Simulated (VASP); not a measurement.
# LiMoO2 (R-3m) in VASP: settings compared, part 2 of 2

VASP 6.6.1. The steps go on from the part before.

### Step 4. Single point, RPBE

Contents of INCAR:

```
  PREC = Accurate
  ENCUT = 500
  EDIFF = 1E-7
  ISMEAR = 0
  SIGMA = 0.02
  LREAL = F
  LASPH = T
  NELM = 80
  ALGO = Fast
  ISIF = 2
  LWAVE = F
  LCHARG = F
  GGA = RP
```

Contents of KPOINTS:

```
regular mesh
0
Gamma
  11 11 11
```

Contents of POSCAR:

```
LiMoO2
5.5836
    0.247982498531      0.143172762286      0.958133488968
   -0.247982498531      0.143172762286      0.958133488968
    0.000000000000     -0.286345524572      0.958133488968
Mo O Li
1 2 1
Direct
    0.0000000000      0.0000000000      0.0000000000
    0.7536067900      0.7536067900      0.7536067900
    0.2463932100      0.2463932100      0.2463932100
    0.5000000000      0.5000000000      0.5000000000
```

Potentials or basis: VASP PAW PBE potentials, release 64 (Mo, O, Li).

On the command line:

```bash
$ cat potpaw_PBE.64/Mo/POTCAR potpaw_PBE.64/O/POTCAR potpaw_PBE.64/Li/POTCAR > POTCAR
$ mpirun -np 1 vasp_std > vasp.out
```

OUTCAR:

```text
PREC = Accurate
   ENCUT = 500
   EDIFF = 1E-7
   ISMEAR = 0
   LREAL = F
   LASPH = T
   NELM = 80
   ISIF = 2
   GGA = RP

 ion  position               nearest neighbor table
   1  0.000  0.000  0.000-   2 2.12   2 2.12   3 2.12   3 2.12   2 2.12   3 2.12   4 3.12   4 3.12
                             4 3.12   4 3.12   4 3.12   4 3.12
   2  0.754  0.754  0.754-   4 2.05   4 2.05   4 2.05   1 2.12   1 2.12   1 2.12
   3  0.246  0.246  0.246-   4 2.05   4 2.05   4 2.05   1 2.12   1 2.12   1 2.12
   4  0.500  0.500  0.500-   3 2.05   3 2.05   2 2.05   2 2.05   3 2.05   2 2.05   1 3.12   1 3.12
                             1 3.12   1 3.12   1 3.12   1 3.12

  LATTYP: Found a trigonal (rhomboedric) cell.
 ALAT       =     5.5836378068
 COS(alpha) =     0.8770110264

  Lattice vectors:

 A1 = (   1.3846350788,   0.7994194355,   5.3498341490)
 A2 = (  -1.3846350788,   0.7994194355,   5.3498341490)
 A3 = (   0.0000000000,  -1.5988388710,   5.3498341490)

Analysis of symmetry for initial positions (statically):
=====================================================================
 Subroutine PRICEL returns:
 Original cell was already a primitive cell.

 Routine SETGRP: Setting up the symmetry group for a
 trigonal (rhombohedral) supercell.

 Subroutine GETGRP returns: Found 12 space group operations
 (whereof 12 operations were pure point group operations)
 out of a pool of 12 trial point group operations.

The static configuration has the point symmetry D_3d.

Analysis of symmetry for dynamics (positions and initial velocities):
=====================================================================
 Subroutine PRICEL returns:
 Original cell was already a primitive cell.

 Routine SETGRP: Setting up the symmetry group for a
 trigonal (rhombohedral) supercell.

 Subroutine GETGRP returns: Found 12 space group operations
 (whereof 12 operations were pure point group operations)
[... 137 lines left out ...]
 non-spin polarized calculation
 RMM-DIIS sequential band-by-band and
 Gauss-broadening in eV      SIGMA  =   0.02
  energy-cutoff  :      500.00
  volume of cell :       35.53
 maximum number of plane-waves:       917
 NGX is ok and might be reduce to    42
   NGX = 21   NGY = 21   NGZ = 21

 number of electron      19.0000005 magnetization

 Free energy of the ion-electron system (eV)
  ---------------------------------------------------
  ext. energy  EPLUGINS =         0.00000000
  ---------------------------------------------------
  free energy    TOTEN  =       -28.38905954 eV

  energy without entropy =      -28.38876652  energy(sigma->0) =      -28.38891303

 E-fermi :   6.3881     XC(G=0): -11.7911

 val. band max:        6.3842577193   @ k =  -0.4545   0.2727   0.0909
 cond. band min:       6.3934999358   @ k =   0.4545   0.1818  -0.0000
 fundamental gap:      0.0092422165
 Fermi energy:         6.3880786577

 k-point     1 :       0.0000    0.0000    0.0000
  band No.  band energies     occupation
      1     -14.0241      2.00000
      2     -13.0605      2.00000
      3      -1.6663      2.00000
      4       1.3433      2.00000
      5       1.3433      2.00000
      6       2.5196      2.00000
      7       3.6480      2.00000
      8       3.6480      2.00000
      9       4.6062      2.00000
     10       5.8463      2.00000
     11       5.8463      2.00000
     12       9.1633      0.00000
     13      10.8213      0.00000
[... 354 lines left out ...]
  band No.  band energies     occupation
      1     -13.1401      2.00000
      2     -13.0015      2.00000
      3      -0.2314      2.00000
      4      -0.1138      2.00000
      5       0.3384      2.00000
      6       1.2715      2.00000
      7       1.7453      2.00000
      8       2.2251      2.00000
      9       5.3337      2.00000
     10       5.5280      2.00000
     11       8.5083      0.00000
     12       9.4616      0.00000
     13      10.0787      0.00000

 [... further k-points ...]

------------------------ aborting loop because EDIFF is reached ----------------------------------------

  FORCE on cell =-STRESS in cart. coord.  units (eV):
  Direction    XX          YY          ZZ          XY          YZ          ZX
  --------------------------------------------------------------------------------------
  -------------------------------------------------------------------------------------
  Total        2.4588611      2.4588611      2.4872585      0.0000000      0.0000000      0.0000000
  in kB      110.8773867    110.8773868    112.1579096      0.0000000      0.0000000      0.0000000
  external PRESSURE =     111.3042277 kB  Pullay stress =       0.0000000 kB

 VOLUME and BASIS-vectors are now :
 -----------------------------------------------------------------------------
  energy-cutoff  :      500.00
  volume of cell :       35.53
      direct lattice vectors                 reciprocal lattice vectors
     1.384635079  0.799419436  5.349834149     0.361105975  0.208484632  0.062307227
    -1.384635079  0.799419436  5.349834149    -0.361105975  0.208484632  0.062307227
     0.000000000 -1.598838871  5.349834149     0.000000000 -0.416969264  0.062307227

 POSITION                                       TOTAL-FORCE (eV/Angst)
 -----------------------------------------------------------------------------------
      0.00000      0.00000      0.00000        -0.000000     -0.000000     -0.000000
      0.00000      0.00000     12.09501        -0.000000      0.000000      0.272392
      0.00000      0.00000      3.95449        -0.000000     -0.000000     -0.272392
      0.00000      0.00000      8.02475         0.000000     -0.000000      0.000000
 -----------------------------------------------------------------------------------
    total drift:                               -0.000000     -0.000000      0.000000

  FREE ENERGIE OF THE ION-ELECTRON SYSTEM (eV)
  ---------------------------------------------------
  free  energy   TOTEN  =       -28.3890595402 eV

  energy  without entropy=      -28.3887665171  energy(sigma->0) =      -28.38891303
```

stdout:

```text
POSCAR found type information on POSCAR MoO Li
 POSCAR found :  3 types and       4 ions
 scaLAPACK will be used
 -----------------------------------------------------------------------------
|                                                                             |
|                                                                             |
|     You enforced a specific xc type in the INCAR file but a different       |
|     I HOPE YOU KNOW WHAT YOU ARE DOING!                                     |
|                                                                             |
 -----------------------------------------------------------------------------

 LDA part: xc-table for (Slater+PW92), standard interpolation
 POSCAR, INCAR and KPOINTS ok, starting setup
 FFT: planning ... GRIDC
 FFT: planning ... GRID_SOFT
 FFT: planning ... GRID
 WAVECAR not read
 entering main loop
```

Wall time 2 min (1 thread of Intel Xeon 6975P-C (Granite Rapids), shared host); peak memory 0.3 GiB.

What came out:

```
Free energy            : -28.3891 eV
Pressure               : 11.1 GPa
Largest force          : 0.272 eV/Å
Band gap on the k mesh : none (metal or under the smearing width)
```

Forces on the atoms (eV/Å):
```
Mo   0.000  0.000  0.000
O    0.000  0.000  0.272
O    0.000  0.000 -0.272
Li   0.000  0.000  0.000
```

Caveat: the PAW data sets were made with another functional, which shifts forces and pressure a little; an odd number of electrons without spin polarisation forces a metal; a magnetic or distorted state may lie lower.

### Step 5. Single point, RPBE

Contents of run.py:

```python
from ase.calculators.vasp import Vasp
from ase.dft.bandgap import bandgap
from ase.io import read

atoms = read('LiMoO2.cif')
calc = Vasp(
    directory='calc',
    xc='rpbe',
    pp='PBE',
    setups='minimal',
    prec='Accurate',
    encut=500,
    ediff=1e-07,
    ismear=0,
    sigma=0.02,
    lreal=False,
    lasph=True,
    nelm=60,
    algo='Normal',
    isif=2,
    lwave=False,
    lcharg=True,
    lelf=True,
    lvhar=True,
    kpts=[11, 11, 11],
    gamma=True,
)
atoms.calc = calc

print('energy (eV):', atoms.get_potential_energy())
print('free energy (eV):', atoms.get_potential_energy(force_consistent=True))
print('forces (eV/A):')
print(atoms.get_forces())
print('stress (eV/A^3, Voigt):', atoms.get_stress())
print('Fermi level (eV):', calc.get_fermi_level())
gap, top, bottom = bandgap(calc)
print('band gap (eV):', gap, 'from (spin, k, band)', top, 'to', bottom)
```

Contents of LiMoO2.cif:

```cif
data_LiMoO2
_cell_length_a 5.58363781
_cell_length_b 5.58363781
_cell_length_c 5.58363781
_cell_angle_alpha 28.71611918
_cell_angle_beta 28.71611918
_cell_angle_gamma 28.71611918
_space_group_name_H-M_alt 'P1'
_space_group_name_Hall 'P 1'
_space_group_IT_number 1
loop_
_space_group_symop_operation_xyz
'x,y,z'
loop_
_atom_site_label
_atom_site_type_symbol
_atom_site_symmetry_multiplicity
_atom_site_Wyckoff_symbol
_atom_site_fract_x
_atom_site_fract_y
_atom_site_fract_z
_atom_site_occupancy
Mo1 Mo 1 a 0.0000000000 0.0000000000 0.0000000000 1
O1 O 1 a 0.7536067900 0.7536067900 0.7536067900 1
O2 O 1 a 0.2463932100 0.2463932100 0.2463932100 1
Li1 Li 1 a 0.5000000000 0.5000000000 0.5000000000 1
```

On the command line:

```bash
$ python run.py
```

Run time: 97 s. Hardware: 1 thread of Intel Xeon 6975P-C (Granite Rapids), shared host; peak memory 0.31 GiB.

It converged, with:

```yaml
Free_energy: -28.3891 eV
Pressure: 11.1 GPa
Largest_force: 0.273 eV/Å
Band_gap_on_the_k_mesh: none (metal or under the smearing width)
```

Forces in eV/Å, atoms in the order of the input:
```
Mo   0.000  0.000  0.000
O    0.261  0.067  0.040
O   -0.261 -0.067 -0.040
Li   0.000  0.000  0.000
```

Stress tensor (GPa, compression positive):
```
11.21  0.03  0.02
 0.03 11.10  0.00
 0.02  0.00 11.10
```

Levels at points of the mesh, in eV from the Fermi level:
| k point | band 7 | band 8 | band 9 | band 10 | band 11 | band 12 |
| --- | --- | --- | --- | --- | --- | --- |
| (0.00, 0.00, 0.00) | -2.74 | -2.74 | -1.78 | -0.54 | -0.54 | 2.78 |

Caveat: the PAW data sets were made with another functional, which shifts forces and pressure a little; an odd number of electrons without spin polarisation forces a metal; a magnetic or distorted state may lie lower.

### Step 6. Single point, PBE

Contents of INCAR:

```
ALGO = Normal
EDIFF = 1E-6
ENCUT = 450
GGA = PE
ISIF = 2
ISMEAR = 0
LASPH = True
LCHARG = False
LREAL = False
LWAVE = False
NBANDS = 22
NELM = 80
PREC = Accurate
SIGMA = 0.02
```

Contents of KPOINTS:

```
k-points
0
Gamma
  5 5 5
```

Contents of POSCAR:

```
LiMoO2
1.0
    1.3846350788      0.7994194355      5.3498341490
   -1.3846350788      0.7994194355      5.3498341490
    0.0000000000     -1.5988388710      5.3498341490
Mo O Li
1 2 1
Direct
    0.0000000000      0.0000000000      0.0000000000
    0.7536067900      0.7536067900      0.7536067900
    0.2463932100      0.2463932100      0.2463932100
    0.5000000000      0.5000000000      0.5000000000
```

Potentials or basis: VASP PAW PBE potentials, release 64 (Mo_sv_GW, O_GW, Li_GW).

On the command line:

```bash
$ cat potpaw_PBE.64/Mo_sv_GW/POTCAR potpaw_PBE.64/O_GW/POTCAR potpaw_PBE.64/Li_GW/POTCAR > POTCAR
$ mpirun -np 1 vasp_std > vasp.out
```

Wall time 27 s (1 thread of Intel Xeon 6975P-C (Granite Rapids), shared host); peak memory 0.25 GiB.

The run converged. Its results:

* Free energy: -31.0851 eV
* Largest force: 0.068 eV/Å
* Band gap on the k mesh: none (metal or under the smearing width)

Forces in eV/Å, atoms in the order of the input:
```
Mo   0.000  0.000  0.000
O    0.000  0.000  0.068
O    0.000  0.000 -0.068
Li   0.000  0.000  0.000
```

Levels at points of the mesh, in eV from the Fermi level:
| k point | band 11 | band 12 | band 13 | band 14 | band 15 | band 16 | band 17 | band 18 |
| --- | --- | --- | --- | --- | --- | --- | --- | --- |
| (0.00, 0.00, 0.00) | -2.73 | -2.73 | -1.65 | -0.39 | -0.39 | 2.93 | 2.93 | 4.47 |

Caveat: the k mesh is coarse (spacing up to 0.53 Å⁻¹), so the values aren't converged; the cutoff is under 1.25 times the usual one of these potentials, so pressure, stress and relaxed cells hold a basis-set (Pulay) error; an odd number of electrons without spin polarisation forces a metal; a magnetic or distorted state may lie lower.

### Step 7. For comparison

An earlier run on the cell as given: functional PBE; potentials or basis VASP PAW PBE potentials, release 64 (Mo_sv, O, Li_sv); cutoff 520 eV; k mesh 11 × 11 × 11; occupations fermi-dirac, width 0.05 eV; no spin polarisation.

* Largest force: 0.050 eV/Å
* Band gap on the k mesh: none (metal or under the smearing width)

### Step 8. Overview

| level | potentials or basis | k mesh | cutoff (eV) | smearing | mesh quality | gap on the mesh (eV) | largest force (eV/Å) |
| --- | --- | --- | --- | --- | --- | --- | --- |
| PBE | VASP PAW PBE potentials, release 64 (Mo_sv, O, Li_sv) | 11 × 11 × 11 | 520 | gaussian 0.1 eV | not flagged | none | 0.05 |
| PBE | VASP PAW PBE potentials, release 64 (Li_sv, Mo_sv, O) | 11 × 11 × 11 | 520 | gaussian 0.1 eV | not flagged | none | 0.05 |
| RPBE | VASP PAW PBE potentials, release 64 (Mo, O, Li) | 11 × 11 × 11 | 500 | gaussian 0.02 eV | not flagged | none | 0.27 |
| PBE | VASP PAW PBE potentials, release 64 (Mo_sv_GW, O_GW, Li_GW) | 5 × 5 × 5 | 450 | gaussian 0.02 eV | coarse | none | 0.07 |
| PBE | VASP PAW PBE potentials, release 64 (Mo_sv, O, Li_sv) | 11 × 11 × 11 | 520 | fermi-dirac 0.05 eV | not flagged | none | 0.05 |

Alike in all rows: task single point; no spin polarisation; cell as given.

Caveats: some runs use coarse meshes; an odd number of electrons without spin polarisation forces a metal; a magnetic or distorted state may lie lower; the cutoff is under 1.25 times the usual one of these potentials, so pressure, stress and relaxed cells hold a basis-set (Pulay) error (some runs); the PAW data sets were made with another functional, which shifts forces and pressure a little (some runs).

Total energies depend on the potentials used, so only differences within one code and one set of settings carry meaning.
